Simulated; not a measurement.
# Energy ranking of Na2Au structures

Computed with DFT PBE, scalar-relativistic, plane waves, PAW. Settings: cutoff 420 eV, Γ-centred meshes no coarser than 0.19 Å⁻¹ for metals and 0.3 Å⁻¹ for insulators (2π included), Gaussian smearing.

All energies are static (0 K, no zero-point motion). Larger cells and other orderings weren't all tried, so the list isn't exhaustive. For metals, differences of a few meV/atom aren't resolved. Spin–orbit coupling is left out. No run is spin-polarised.

| # | started from | space group | atoms | V (Å³/atom) | ΔE (meV/atom) | gap on mesh (eV) | rattle test |
| --- | --- | --- | --- | --- | --- | --- | --- |
| 1 | database cell | I4/mcm (No. 140) | 6 | 25.8 | 0 | 0.00 | - |
| 2 | AlB2 type, changed | P6/mmm (No. 191) | 3 | 22.1 | 87 | 0.00 | - |
| 3 | anti-fluorite type | Fm-3m (No. 225) | 3 | 29.1 | 94 | 0.00 | - |
| 4 | anti-anatase type, changed | I4_1/amd (No. 141) | 6 | 31.2 | 146 | 0.00 | - |
| 5 | cuprite type | Pn-3m (No. 224) | 6 | 44.5 | 371 | 0.00 | falls lower |

The lowest structure: Space group I4/mcm (No. 140), tetragonal, a = 7.363 Å, c = 5.705 Å. Around Na lie 4 Au at 3.08 Å, 2 Na at 3.28 Å, 1 Na at 3.59 Å and 8 Na at 3.82–3.85 Å; Au has 2 Au at 2.85 Å and 8 Na at 3.08 Å. Its energy against the elements is -0.28 eV/atom. The zero of energy is the lowest elemental structures computed at the same level; no fitted shifts are applied.

Space group I4/mcm (No. 140). a = 7.363 Å, b = 7.363 Å, c = 5.705 Å, α = 90.00°, β = 90.00°, γ = 90.00°
```tsv
atom	site	symmetry	x	y	z
Na	8h	m.2m	0.1726	0.6726	0.5000
Au	4a	422	0.0000	0.0000	0.7500
```

The second: Space group P6/mmm (No. 191), hexagonal, a = 5.065 Å, c = 2.981 Å. Na has 5 Na at 2.92–2.98 Å and 6 Au at 3.28 Å; Au is coordinated by 2 Au at 2.98 Å and 12 Na at 3.28 Å.

(1) At what pressure would number 2, the only denser structure, take over if both were incompressible?

## Answers

(1) ΔE/ΔV is 87 meV/atom over 25.77 − 22.07 Å³/atom, about 3.8 GPa. This crude estimate ignores compression.

Time and hardware: 12 of the runs behind this took 2.2 s to 3.6 min of wall time each (median 45 s), on 1 to 2 threads of various AMD EPYC, Arm Neoverse and Intel Xeon processors (where recorded). Launch command of the longest: `dft run input.yaml --threads 1 --pin off --max-ram 2560MiB --backend cpu --events-out ev --progress --plain --runs-dir out`. Some hosts were shared, so the times are rough. The program was a development build.
